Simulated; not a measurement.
**GaP: an elastic constant from a strain scan**

Level of theory: DFT PBEsol, scalar-relativistic, plane waves, PAW. Cutoff 420 eV, Γ-centred 8×8×8 k-points, Gaussian smearing of 0.05 eV. No spin polarisation. Energies are free energies at this smearing, counted from the undisturbed cell; pressure is positive in compression.

The starting cell (as given, not relaxed at this level; it stands at -0.6 GPa):

```
Ga P
1.0
     0.00000    2.72525    2.72525
     2.72525    0.00000    2.72525
     2.72525    2.72525    0.00000
Ga P
1 1
Direct
  0.00000 0.00000 0.00000
  0.75000 0.75000 0.75000
```

The cell is strained by ε times the Voigt pattern (0, 0, 0, 0, 0, 1) (xx, yy, zz, yz, xz, xy; engineering shear) with fractional coordinates fixed. The cell holds 2 atoms in V0 = 40.48 Å³. The stress column is τ = (1/V0) dE/dε, got from the stress tensor σ (compression positive) at each point as −det(1 + εP) σ : P(1 + εP)⁻¹, with P the pattern as a tensor.

| ε | ΔE (meV/atom) | τ (GPa) |
| --- | --- | --- |
| -0.0175 | 1.722 | -1.556 |
| -0.0150 | 1.265 | -1.334 |
| -0.0125 | 0.879 | -1.111 |
| -0.0100 | 0.565 | -0.889 |
| -0.0075 | 0.319 | -0.667 |
| -0.0050 | 0.142 | -0.444 |
| -0.0025 | 0.036 | -0.222 |
| 0.0000 | 0.000 | 0.000 |
| 0.0025 | 0.036 | 0.222 |
| 0.0050 | 0.142 | 0.444 |
| 0.0075 | 0.319 | 0.667 |
| 0.0100 | 0.565 | 0.889 |
| 0.0125 | 0.879 | 1.111 |
| 0.0150 | 1.265 | 1.334 |
| 0.0175 | 1.722 | 1.556 |
| 0.0200 | ? | ? |

**Question.** Which combination of elastic constants does this scan measure, and how large is it?

**Answer.** For small ε, τ = τ0 + Kε with K = pᵀCp, which for this pattern is C44 in the cubic axes. The parabola through τ at ε = -0.0025, 0 and 0.0025 has slope K = 89 GPa at zero. The energies per cell, E = NΔE, of the wider pair ε = ±0.0175 give K = 2[E(ε₊)/ε₊ − E(ε₋)/ε₋]/[(ε₊ − ε₋)V0] = 89 GPa, in agreement. These are clamped-ion values.

**Question.** Predict the withheld row at ε = 0.0200 from the harmonic law, and compare.

**Answer.** ΔE = V0(τ0 ε + Kε²/2)/N = 2.245 meV/atom and τ = 1.78 GPa. The calculation gives 2.249 meV/atom and 1.78 GPa, a miss of 0.01 meV/atom at most, so the harmonic law still holds here.

Forces appear on the atoms along this scan, and letting them relax would lower the energy and soften the response.

Time and hardware: 9 of the runs behind this (PBEsol single point; inputs of 2 atoms) took 1.6 to 4.8 s of wall time each (median 4.4 s), on one thread (processor not recorded). The program was a development build.
